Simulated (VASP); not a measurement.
# Si in VASP: notebook

The runs below take Si through single point, relaxation of cell and atoms, with PBE.

Everything below comes from runs of VASP 6.6.1. Logs are shortened: lines on timing, memory, paths and dates and some standing lists are left out, and cuts for length are marked.

### Step 1. The cell of the first run

Symmetry: Cmcm, No. 63, orthorhombic system. Conventional cell: a = 5.517 Å, b = 5.105 Å, c = 7.068 Å, α = 90.00°, β = 90.00°, γ = 90.00°. Si (site symmetry m) has 8 Si at 2.39 to 3.12 Å within 3.2 Å. Si (site symmetry 2/m) has 8 Si at 2.49 to 2.77 Å within 3.3 Å.

### Step 2. Single point, PBE

INCAR reads:

```
PREC     = Accurate       # precision mode
ENCUT    = 520            # plane-wave cutoff, eV
EDIFF    = 1E-6           # SCF threshold, eV
ISMEAR   = 0              # smearing method
SIGMA    = 0.1            # smearing width, eV
LREAL    = F              # projectors in reciprocal space
LASPH    = T              # aspherical terms in the spheres
NELM     = 80             # most SCF steps
ALGO     = Normal         # electronic algorithm
ISIF     = 2              # what is computed and relaxed
LWAVE    = F              # write WAVECAR
LCHARG   = T              # write CHGCAR
GGA      = PE             # functional
LELF     = T              # ELF
LVHAR    = T            
NBANDS   = 21             # bands
```

KPOINTS reads:

```
Automatic mesh
0
Gamma
  10 10 6
```

POSCAR reads:

```
Si
1.0
    2.7585705788     -2.5525504380      0.0000000000
    2.7585705788      2.5525504380      0.0000000000
    0.0000000000      0.0000000000      7.0678917434
Si
6
Direct
    0.0613863327      0.3722120540      0.2500000000
    0.9386136673      0.6277879460      0.7500000000
    0.5000000000      0.5000000000      0.5000000000
    0.5000000000      0.5000000000      0.0000000000
    0.6277879460      0.9386136673      0.2500000000
    0.3722120540      0.0613863327      0.7500000000
```

Potentials or basis: VASP PAW PBE potentials, release 64 (Si).

The run is started by

```bash
> cat potpaw_PBE.64/Si/POTCAR > POTCAR
> mpirun -np 1 vasp_std > vasp.out
```

OUTCAR:

```text
PREC = Accurate
   ENCUT = 520
   EDIFF = 1E-6
   ISMEAR = 0
   LREAL = F
   LASPH = T
   NELM = 80
   ISIF = 2
   GGA = PE

 ion  position               nearest neighbor table
   1  0.061  0.372  0.250-   5 2.39   4 2.49   3 2.49   5 2.58   5 2.58   3 2.77   4 2.77   5 3.12

   2  0.939  0.628  0.750-   6 2.39   4 2.49   3 2.49   6 2.58   6 2.58   4 2.77   3 2.77   6 3.12

   3  0.500  0.500  0.500-   1 2.49   2 2.49   5 2.49   6 2.49   1 2.77   6 2.77   5 2.77   2 2.77

   4  0.500  0.500  0.000-   1 2.49   2 2.49   5 2.49   6 2.49   1 2.77   6 2.77   5 2.77   2 2.77

   5  0.628  0.939  0.250-   1 2.39   3 2.49   4 2.49   1 2.58   1 2.58   4 2.77   3 2.77   1 3.12

   6  0.372  0.061  0.750-   2 2.39   3 2.49   4 2.49   2 2.58   2 2.58   3 2.77   4 2.77   2 3.12

  LATTYP: Found a base centered orthorhombic cell.
 ALAT       =     5.1051008760
 B/A-ratio  =     1.0807114867
 C/A-ratio  =     1.3844764119

  Lattice vectors:

 A1 = (  -2.7585705788,  -2.5525504380,   0.0000000000)
 A2 = (   2.7585705788,  -2.5525504380,   0.0000000000)
 A3 = (   0.0000000000,   0.0000000000,   7.0678917434)

Analysis of symmetry for initial positions (statically):
=====================================================================
 Subroutine PRICEL returns:
 Original cell was already a primitive cell.

 Routine SETGRP: Setting up the symmetry group for a
 base centered orthorhombic supercell.

 Subroutine GETGRP returns: Found  8 space group operations
 (whereof  4 operations were pure point group operations)
 out of a pool of  8 trial point group operations.

The static configuration has the point symmetry C_2h.
 The point group associated with its full space group is D_2h.

Analysis of symmetry for dynamics (positions and initial velocities):
=====================================================================
 Subroutine PRICEL returns:
 Original cell was already a primitive cell.

 Routine SETGRP: Setting up the symmetry group for a
 base centered orthorhombic supercell.

 Subroutine GETGRP returns: Found  8 space group operations
 (whereof  4 operations were pure point group operations)
 out of a pool of  8 trial point group operations.

The dynamic configuration has the point symmetry C_2h.
 The point group associated with its full space group is D_2h.

 Subroutine INISYM returns: Found  8 space group operations
 (whereof  4 operations are pure point group operations),
 and found     1 'primitive' translations

----------------------------------------------------------------------------------------

                                     Primitive cell

  volume of cell :      99.5356

  direct lattice vectors                    reciprocal lattice vectors
     2.758570579 -2.552550438  0.000000000     0.181253292 -0.195882515  0.000000000
     2.758570579  2.552550438  0.000000000     0.181253292  0.195882515  0.000000000
     0.000000000  0.000000000  7.067891743     0.000000000  0.000000000  0.141484906

  length of vectors
     3.758354078  3.758354078  7.067891743     0.266875843  0.266875843  0.141484906

  position of ions in fractional coordinates (direct lattice)
     0.061386333  0.372212054  0.250000000
     0.938613667  0.627787946  0.750000000
     0.500000000  0.500000000  0.500000000
     0.500000000  0.500000000  0.000000000
     0.627787946  0.938613667  0.250000000
     0.372212054  0.061386333  0.750000000

  ion indices of the primitive-cell ions
   primitive index   ion index
                 1           1
                 2           2
                 3           3
                 4           4
                 5           5
                 6           6

----------------------------------------------------------------------------------------

 KPOINTS: Automatic mesh

Automatic generation of k-mesh.
 Grid dimensions read from file:
 generate k-points for:   10   10    6

 Generating k-lattice:

  Cartesian coordinates                     Fractional coordinates (reciprocal lattice)
     0.018125329 -0.019588252  0.000000000     0.100000000  0.000000000  0.000000000
     0.018125329  0.019588252  0.000000000     0.000000000  0.100000000  0.000000000
     0.000000000  0.000000000  0.023580818     0.000000000  0.000000000  0.166666667

  Length of vectors
     0.026687584  0.026687584  0.023580818

  Shift w.r.t. Gamma in fractional coordinates (k-lattice)
     0.000000000  0.000000000  0.000000000

 Subroutine IBZKPT returns following result:
 ===========================================

 Found    124 irreducible k-points:

 Following reciprocal coordinates:
            Coordinates               Weight
  0.000000  0.000000  0.000000      1.000000
  0.100000  0.000000  0.000000      4.000000
  0.200000  0.000000  0.000000      4.000000
  0.300000  0.000000  0.000000      4.000000
  0.400000  0.000000  0.000000      4.000000
  0.500000  0.000000  0.000000      2.000000
[... 16 lines left out ...]
  0.300000  0.300000  0.000000      2.000000
  0.400000  0.300000  0.000000      4.000000
 [... further k-points ...]
   k-points           NKPTS =    124   k-points in BZ     NKDIM =    124   number of bands    NBANDS=     21
   number of dos      NEDOS =    301   number of ions     NIONS =      6
   total plane-waves  NPLWV =  42336
   dimension x,y,z NGX =    28 NGY =   28 NGZ =   54
   dimension x,y,z NGXF=    56 NGYF=   56 NGZF=  108
   ions per type =               6
   NGX,Y,Z   is equivalent  to a cutoff of  12.39, 12.39, 12.70 a.u.
   NGXF,Y,Z  is equivalent  to a cutoff of  24.77, 24.77, 25.40 a.u.
 SYSTEM =  unknown system
   PREC   = accura    normal or accurate (medium, high low for compatibility)
   ISTART =      0    job   : 0-new  1-cont  2-samecut
   ICHARG =      2    charge: 1-file 2-atom 10-const
   ISPIN  =      1    spin polarized calculation?
   LNONCOLLINEAR =      F non collinear calculations
   LSORBIT =      F    spin-orbit coupling
   LASPH  =      T    aspherical Exc in radial PAW
   ENCUT  =  520.0 eV  38.22 Ry    6.18 a.u.   6.99  6.99 13.14*2*pi/ulx,y,z
   NELM   =     80;   NELMIN=  2; NELMDL= -5     # of ELM steps
   EDIFF  = 0.1E-05   stopping-criterion for ELM
   LREAL  =      F    real-space projection
   EDIFFG = 0.1E-04   stopping-criterion for IOM
   NSW    =      0    number of steps for IOM
   IBRION =     -1    ionic relax: 0-MD 1-quasi-New 2-CG
   NFREE  =      0    steps in history (QN), initial steepest desc. (CG)
   ISIF   =      2    stress and relaxation
   ISYM   =      2    0-nonsym 1-usesym 2-fastsym
   POTIM  = 0.5000    time-step for ionic-motion
   TEBEG  =    0.0;   TEEND  =   0.0 temperature during run
   PSTRESS=    0.0 pullay stress
   NELECT =      24.0000    total number of electrons
   NUPDOWN=      -1.0000    fix difference up-down
   EMIN   =  10.00;   EMAX   =-10.00  energy-range for DOS
   EFERMI =   0.00;   METHOD = LEGACY
   ISMEAR =     0;   SIGMA  =   0.10  broadening in eV -4-tet -1-fermi 0-gaus
   EFERMI_NEDOS =   21; number of points for ismear=-14 and -15
   IALGO  =     38    algorithm
   IMIX   =      4    mixing-type and parameters
     AMIX     =   0.40;   BMIX     =  1.00
     AMIX_MAG =   1.60;   BMIX_MAG =  1.00
  volume/ion in A,a.u.               =      16.59       111.95
  Fermi-wavevector in a.u.,A,eV,Ry     =   1.018949  1.925535 14.126347  1.038257
  Thomas-Fermi vector in A             =   2.152435
   LORBIT       =      0    0 simple, 1 ext, 2 COOP (PROOUT), +10 PAW based schemes
   GGA     = PE    functional components
   LHFCALC =     F    Hartree Fock is set to
   AEXX    =    0.0000 exact exchange contribution
   IVDW    =     0    specifies the selected vdW correction
   LEPSILON=     F    determine dielectric tensor
   LRPA    =     F    only Hartree local field effects (RPA)
 non-spin polarized calculation
 Gauss-broadening in eV      SIGMA  =   0.10
  energy-cutoff  :      520.00
  volume of cell :       99.54
 maximum number of plane-waves:      2712
   NGX = 13   NGY = 13   NGZ = 27

 number of electron      23.9999999 magnetization

 Free energy of the ion-electron system (eV)
  ---------------------------------------------------
  ext. energy  EPLUGINS =         0.00000000
  ---------------------------------------------------
  free energy    TOTEN  =       -29.96165919 eV

  energy without entropy =      -29.95128418  energy(sigma->0) =      -29.95647169

 E-fermi :   8.1285     XC(G=0): -10.4423

 val. band max:        8.1269875522   @ k =   0.4000   0.1000   0.0000
 cond. band min:       8.1345447256   @ k =   0.5000   0.4000   0.0000
 fundamental gap:      0.0075571735
 Fermi energy:         8.1284737703

 k-point     1 :       0.0000    0.0000    0.0000
  band No.  band energies     occupation
      1      -5.3615      2.00000
      2      -3.3543      2.00000
      3      -1.4871      2.00000
      4       3.8219      2.00000
      5       4.2850      2.00000
      6       4.5380      2.00000
[... 13 lines left out ...]
     20      13.9425      0.00000
     21      14.1513      0.00000

 k-point     2 :       0.1000    0.0000    0.0000
  band No.  band energies     occupation
      1      -5.2649      2.00000
      2      -3.2569      2.00000
      3      -1.4019      2.00000
      4       2.7188      2.00000
      5       4.1969      2.00000
      6       4.3129      2.00000
[... 13 lines left out ...]
     20      13.2096      0.00000
     21      14.0748      0.00000

 k-point     3 :       0.2000    0.0000    0.0000
  band No.  band energies     occupation
      1      -4.9784      2.00000
      2      -2.9678      2.00000
      3      -1.1532      2.00000
      4       1.2144      2.00000
      5       2.9416      2.00000
      6       4.4783      2.00000
[... 13 lines left out ...]
     20      13.0117      0.00000
     21      13.1374      0.00000
[... 457 lines left out ...]
 k-point    23 :       0.3000    0.3000    0.0000
  band No.  band energies     occupation
      1      -3.7785      2.00000
      2      -1.7664      2.00000
      3      -0.1141      2.00000
      4       0.5729      2.00000
      5       1.0441      2.00000
      6       2.6842      2.00000
[... 13 lines left out ...]
     20      13.6665      0.00000
     21      14.2132      0.00000

 k-point    24 :       0.4000    0.3000    0.0000
  band No.  band energies     occupation
      1      -3.2043      2.00000
      2      -1.2336      2.00000
      3      -0.3009      2.00000
      4       0.3290      2.00000
      5       1.0630      2.00000
      6       1.6970      2.00000
[... 13 lines left out ...]
     20      13.8680      0.00000
     21      14.8364      0.00000

 [... further k-points ...]
[... 5 lines left out ...]
  --------------------------------------------------------------------------------------
  -------------------------------------------------------------------------------------
  Total       -0.0706908     -0.0389150     -0.0360433      0.0000000      0.0000000      0.0000000
  in kB       -1.1378765     -0.6263968     -0.5801719      0.0000000      0.0000000      0.0000000
  external PRESSURE =      -0.7814817 kB  Pullay stress =       0.0000000 kB

 VOLUME and BASIS-vectors are now :
 -----------------------------------------------------------------------------
  energy-cutoff  :      520.00
  volume of cell :       99.54
      direct lattice vectors                 reciprocal lattice vectors
     2.758570579 -2.552550438  0.000000000     0.181253292 -0.195882515  0.000000000
     2.758570579  2.552550438  0.000000000     0.181253292  0.195882515  0.000000000
     0.000000000  0.000000000  7.067891743     0.000000000  0.000000000  0.141484906

 POSITION                                       TOTAL-FORCE (eV/Angst)
 -----------------------------------------------------------------------------------
      1.19611      0.79340      1.76697        -0.004129     -0.000376      0.000000
      4.32103     -0.79340      5.30092         0.004129      0.000376      0.000000
      2.75857      0.00000      3.53395        -0.000000     -0.000000      0.000000
      2.75857      0.00000      0.00000        -0.000000     -0.000000      0.000000
      4.32103      0.79340      1.76697         0.004129     -0.000376      0.000000
      1.19611     -0.79340      5.30092        -0.004129      0.000376      0.000000
 -----------------------------------------------------------------------------------
    total drift:                               -0.000000     -0.000000     -0.000000

  FREE ENERGIE OF THE ION-ELECTRON SYSTEM (eV)
  ---------------------------------------------------
  free  energy   TOTEN  =       -29.9616591923 eV

  energy  without entropy=      -29.9512841822  energy(sigma->0) =      -29.95647169
```

Wall time 2.7 min (1 thread of Intel Xeon Platinum 8259CL at 2.50GHz (Skylake/Cascade Lake), shared host); peak memory 0.3 GiB.

Results:

* Free energy: -29.9617 eV
* Pressure: -0.1 GPa
* Largest force: 0.004 eV/Å
* Band gap on the k mesh: zero (band 12 reaches 9.04 eV, above the bottom of band 13 at 6.82 eV)

Forces on the atoms (eV/Å):
```
Si  -0.004  0.000  0.000
Si   0.004  0.000  0.000
Si   0.000  0.000  0.000
Si   0.000  0.000  0.000
Si   0.004  0.000  0.000
Si  -0.004  0.000  0.000
```

### Step 3. Relaxation of cell and atoms, PBE

This run uses another cell than the first one, of 20.02 Å³/atom, 1.207 times its volume.

INCAR reads:

```
  ALGO = Normal
  EDIFF = 1E-6
  EDIFFG = -0.04
  ENCUT = 600
  GGA = PE
  IBRION = 2
  ISIF = 3
  ISMEAR = 0
  LASPH = True
  LCHARG = False
  LREAL = False
  LWAVE = False
  NELM = 80
  NSW = 90
  PREC = Accurate
  SIGMA = 0.1
```

KPOINTS reads:

```
k-points
0
Gamma
  4 4 4
```

POSCAR reads:

```
Si
1.0
    4.2342197600      0.0000000000      0.0000000000
    0.0000000000      7.4196306900      0.0000000000
   -1.8566114500      0.0000000000      3.8236046000
Si
6
Direct
    0.0620768100      0.2500000000      0.9432322900
    0.9379231900      0.7500000000      0.0567677100
    0.5000000000      0.5000000000      0.5000000000
    0.5000000000      0.0000000000      0.5000000000
    0.7045918700      0.2500000000      0.3047776800
    0.2954081300      0.7500000000      0.6952223200
```

Potentials or basis: VASP PAW PBE potentials, release 64 (Si).

The run is started by

```bash
> cat potpaw_PBE.64/Si/POTCAR > POTCAR
> mpirun -np 1 vasp_std > vasp.out
```

Run time: 29 min. Hardware: 1 thread of Intel Xeon Platinum 8259CL at 2.50GHz (Skylake/Cascade Lake), shared host; peak memory 0.3 GiB.

Results (log left out):

- Free energy: -30.3291 eV
- Relaxed volume: 16.57 Å³/atom
- Relaxed cell: a = 3.794 Å, b = 6.984 Å, c = 5.602 Å, α = 90.00°, β = 137.95°, γ = 90.00°
- Space group after relaxing (to 0.05 Å): P2_1/m (No. 11)
- Energy gained by relaxing: 455.0 meV/atom
- Ionic steps: 64
- Pressure after relaxing: 0.0 GPa
- Largest force after relaxing: 0.030 eV/Å
- Band gap on the k mesh: zero (band 12 reaches 8.68 eV, above the bottom of band 13 at 6.94 eV)

Forces on the atoms (eV/Å):
```
Si  -0.006  0.000 -0.012
Si   0.006  0.000  0.012
Si   0.000  0.000  0.000
Si   0.000  0.000  0.000
Si  -0.024  0.000 -0.018
Si   0.024  0.000  0.018
```

Stress tensor (GPa, compression positive):
```
-0.20  0.00  0.06
 0.00  0.17  0.00
 0.06  0.00 -0.09
```

Step by step:
```
step  energy change (eV)  largest force (eV/Å)  pressure (GPa)  volume (Å³)
   1              0.0000                1.4532           -3.53       120.12
   3             -0.5833                0.3913            0.97       109.63
   5             -0.9297                0.1811            2.51       107.68
   7             -1.0947                0.9429           -0.71       111.53
   9             -1.2150                0.3873           -1.66       111.52
  11             -1.2648                0.1452           -0.52       108.78
  13             -1.2730                0.1188            0.17       107.54
  15             -1.2795                0.1950            0.07       107.45
  17             -1.3409                0.2641           -0.85       107.99
  19             -1.8767                1.0122           -1.96       107.99
  21             -1.8854                1.1638           -1.88       107.83
  23             -1.8882                1.1812           -1.91       107.86
  25             -1.8935                1.2529           -2.02       107.96
  27             -1.9102                1.2316           -2.03       107.87
  29             -1.9834                1.1392           -2.01       107.46
  31             -2.2295                0.8247           -1.60       105.77
  33             -2.3542                1.0167            3.91        98.10
  35             -2.5180                0.5434            0.50       101.34
  37             -2.6104                0.2344           -1.51       102.30
  39             -2.6458                0.2814           -0.39       100.42
  41             -2.6695                0.1775            0.36        99.50
  43             -2.6772                0.1054            0.14        99.78
  45             -2.6856                0.1327           -0.21       100.16
  47             -2.6912                0.1193            0.30        99.53
  49             -2.7003                0.0942            0.06        99.66
  51             -2.7042                0.1393           -0.99       100.25
  53             -2.7123                0.0962           -0.42        99.85
  55             -2.7215                0.1421            0.71        98.46
  57             -2.7244                0.1040            0.24        99.00
  59             -2.7273                0.0421           -0.10        99.48
  61             -2.7281                0.0469            0.01        99.40
  63             -2.7294                0.0401            0.03        99.34
  64             -2.7301                0.0299           -0.04        99.41
```

Final structure:
```
Si
1.0
     3.56742    0.00000   -1.29081
     0.00000    6.98374    0.00000
    -2.63495    0.00000    4.94362
Si
6
Direct
  0.81817 0.25000 0.94663
  0.18183 0.75000 0.05337
  0.50000 0.50000 0.50000
  0.50000 0.00000 0.50000
  0.82528 0.25000 0.38541
  0.17472 0.75000 0.61459
```

Levels at points of the mesh, in eV from the Fermi level:
| k point | band 8 | band 9 | band 10 | band 11 | band 12 | band 13 | band 14 | band 15 | band 16 |
| --- | --- | --- | --- | --- | --- | --- | --- | --- | --- |
| (0.00, 0.00, 0.00) | -2.89 | -2.61 | -1.61 | -0.84 | -0.72 | -0.20 | 0.16 | 0.57 | 0.72 |
| (0.50, 0.00, 0.00) | -5.18 | -4.83 | -4.82 | -3.92 | -0.75 | 0.27 | 1.02 | 2.80 | 3.63 |
| (0.00, 0.50, 0.00) | -3.26 | -2.78 | -2.78 | -1.03 | -1.03 | 1.31 | 1.31 | 2.82 | 2.82 |
| (0.50, 0.50, 0.00) | -5.34 | -3.51 | -3.51 | -2.62 | -2.62 | -1.31 | -1.31 | 2.06 | 2.06 |
| (0.00, 0.00, 0.50) | -1.85 | -1.50 | -1.41 | -0.47 | 0.42 | 0.45 | 0.55 | 1.10 | 1.65 |
| (0.50, 0.00, 0.50) | -1.74 | -1.42 | -1.42 | -0.33 | 0.38 | 0.53 | 0.64 | 1.13 | 1.65 |
| (0.00, 0.50, 0.50) | -3.34 | -2.37 | -2.37 | -0.86 | -0.86 | 0.47 | 0.47 | 1.81 | 1.81 |
| (0.50, 0.50, 0.50) | -3.37 | -2.28 | -2.28 | -0.79 | -0.79 | 0.58 | 0.58 | 1.84 | 1.84 |

Caveat: the k points lie up to 0.62 Å⁻¹ apart in the final cell; the volume moved by over 15 % at a fixed basis, so the end points are rough.

(Part 1 of 2 ends here.)
